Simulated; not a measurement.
Settings compared: ScPd₃

input.yaml:

```yaml
crystal:
  lattice:
    - [3.93891, 0.0, 0.0]
    - [0.0, 3.93891, 0.0]
    - [0.0, 0.0, 3.93891]
  atoms:
    - { symbol: Pd, position: [0.0, 0.5, 0.5] }
    - { symbol: Pd, position: [0.5, 0.0, 0.5] }
    - { symbol: Pd, position: [0.5, 0.5, 0.0] }
    - { symbol: Sc, position: [0.0, 0.0, 0.0] }
  symmetry: { tolerance: 0.0003 }
kpoints:
  mp_grid: { grid: [5, 5, 5], shift: [0, 0, 0] }
magnetization:
  spin_polarized: false
scf:
  occupations: { method: fermi_dirac }
hamiltonian:
  pseudopotentials: { kind: paw }
  xc: pbe
basis:
  ecutwfc: 420
output:
  forces: true
  stress: true
  eigenvalues: true
```

Run with:

```bash
dft run input.yaml --threads 1 --pin off --max-ram 2560MiB --backend cpu --events-out ev --progress --plain --runs-dir out
```

Origin of the cell: a database entry, scaled a little.

The smearing width isn't typed, so it takes its default of 0.1 eV.

Output of this run (shortened):

```
SCF iter   1: F=—  HF=-23057.751575 eV  Δρ=6.00e-3  dr2=3.52e-2
SCF iter   2: F=—  HF=-23057.749177 eV  Δρ=2.94e-3  dr2=1.07e-2
SCF iter   3: F=—  HF=-23057.747735 eV  Δρ=6.74e-4  dr2=7.14e-4
SCF iter   4: F=—  HF=-23057.747628 eV  Δρ=1.75e-4  dr2=1.50e-5
SCF iter   5: F=—  HF=-23057.747565 eV  Δρ=2.93e-5  dr2=3.03e-7
SCF iter   6: F=-23057.747565 eV  HF=-23057.747565 eV  Δρ=4.94e-6  dr2=1.52e-8
SCF 1 converged in 6 iterations: F = -23057.747565 eV  dr2 = 1.52e-8
SCF converged after 6 iterations
Free energy (F): -23057.747565 eV
Harris-Foulkes:  -23057.747565 eV  (|F-HF|=3.33e-9)
Internal energy: -23057.665449 eV  (E = F + TS)
E sigma→0 (E₀):  -23057.706507 eV
Entropy (-TS):   -0.082116 eV (-20.529 meV/atom)
Fermi energy:    18.309817 eV
--- Per-component energies (eV) ---
  E_band       = -564.232744
  E_kinetic    = 1810.511731
  E_local      = -6317.988034  (includes V_loc(G=0)·N_el)
  E_nonlocal   = 730.018906
  E_hartree    = 2544.109818
  E_xc         = -615.123517
  E_vxc        = -770.427494  (∫ρ·V_xc dr)
  E_paw        = -12205.786218  (= ΣΔE_a)
  E_vpaw       = -1104.565956  (= ΣTr[D̂ρ^β])
  E_aug_tail   = 0.000592  (compensation charges beyond the density's cutoff)
  E_ewald      = -9003.408727
  E_smearing   = -0.082116  (= −TS)
  Σ components = -23057.747565   (vs F -23057.747565, Δ=0.00e0)
--- Forces (eV/Å), atoms counted from 1 ---
  atom   1  Pd     0.000000     0.000000    -0.000000
  atom   2  Pd     0.000000    -0.000000    -0.000000
  atom   3  Pd     0.000000    -0.000000     0.000000
  atom   4  Sc     0.000000    -0.000000     0.000000
  max |Σ_I F_I| component: 0.0 eV/Å
--- Stress (GPa, compression-positive) ---
        8.045455       0.000000       0.000000
        0.000000       8.045455       0.000000
        0.000000       0.000000       8.045455
  P = ⅓ Tr σ = 8.0455 GPa (80.455 kbar)
```

The same input was run again with these changes:

1. `hamiltonian.pseudopotentials` { kind: paw } → { kind: nc }
2. `hamiltonian.dispersion` default → d4; `crystal.symmetry` { tolerance: 0.0003 } → { detect: false }; `scf.lower_state_search` default → "off"
3. `scf.occupations.width` default → 0.05; `kpoints.mp_grid.shift` [0, 0, 0] → [0.5, 0.5, 0.5]
4. `magnetization` { spin_polarized: false } → { spin_polarized: true, initial_magnetization: 40 }; `scf.max_iter` default → 50; typed moments: none

```csv
run,end,SCF iterations,P (GPa),max force component (eV/Å),gap on mesh (eV),moment (μB),ΔE(σ→0) (meV/atom)
base,converged,6,8.05,0.000,none,–,0
1,converged,11,2.66,0.000,none,–,–
2,converged,6,3.49,0.000,none,–,–
3,converged,6,8.86,0.000,none,–,23.56
4,converged,16,8.05,0.000,none,0.00,0.00
```

Energies are compared only where functional, datasets, charge and starting cell are the same.

Caveats of the base run: no moments, though an odd count or open d shells may carry them; the k mesh is coarse if the cell is a metal.

Run 1: the cutoff lies below the datasets' advice.
Run 4: a starting moment was lost; typed moments were cut to what the open shells hold.

The base run took 2.1 s on 1 thread of Arm Neoverse V1, on a shared host, peak memory 0.3 GiB, from the program's own first density.
